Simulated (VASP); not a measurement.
A run of VASP 6.6.1:

INCAR

```
  ALGO = Normal
  EDIFF = 1E-6
  ENCUT = 520
  GGA = PS
  ISIF = 2
  ISMEAR = 0
  ISPIN = 2
  LASPH = T
  LCHARG = F
  LDAU = T
  LDAUJ = 0.7 0 0
  LDAUL = 2 -1 -1
  LDAUPRINT = 1
  LDAUTYPE = 1
  LDAUU = 3 0 0
  LMAXMIX = 4
  LORBIT = 11
  LREAL = F
  LWAVE = F
  MAGMOM = 2.99 0 -0.08 -0.05
  NBANDS = 30
  NELM = 150
  NUPDOWN = 3.0
  PREC = Accurate
  SIGMA = 0.05
```

KPOINTS

```
k-points
0
Gamma
  6 6 6
```

POSCAR

```
CrAgS2
1.0
    1.7486987600      1.0096117000      6.8270012800
   -1.7486987600      1.0096117000      6.8270012800
    0.0000000000     -2.0192234000      6.8270012800
Cr Ag S
1 1 2
Direct
    0.0000000000      0.0000000000      0.0000000000
    0.1560000000      0.1560000000      0.1560000000
    0.2713000000      0.2713000000      0.2713000000
    0.7341000000      0.7341000000      0.7341000000
```

Potentials or basis: VASP PAW PBE potentials, release 64 (Cr_pv, Ag, S).

Launch:

```console
$ cat potpaw_PBE.64/Cr_pv/POTCAR potpaw_PBE.64/Ag/POTCAR potpaw_PBE.64/S/POTCAR > POTCAR
$ mpirun -np 1 vasp_std > vasp.out
```

Hardware: 1 thread of AMD EPYC 7R43 64-Core Processor (Zen 3), on a shared host.

Question: Estimate the wall time of this run.

Answer: Run time: 7.6 min on 1 thread of AMD EPYC 7R43 64-Core Processor (Zen 3), with other jobs on the host, peak memory 0.5 GiB. Counts: scf iterations 15, k points 32.
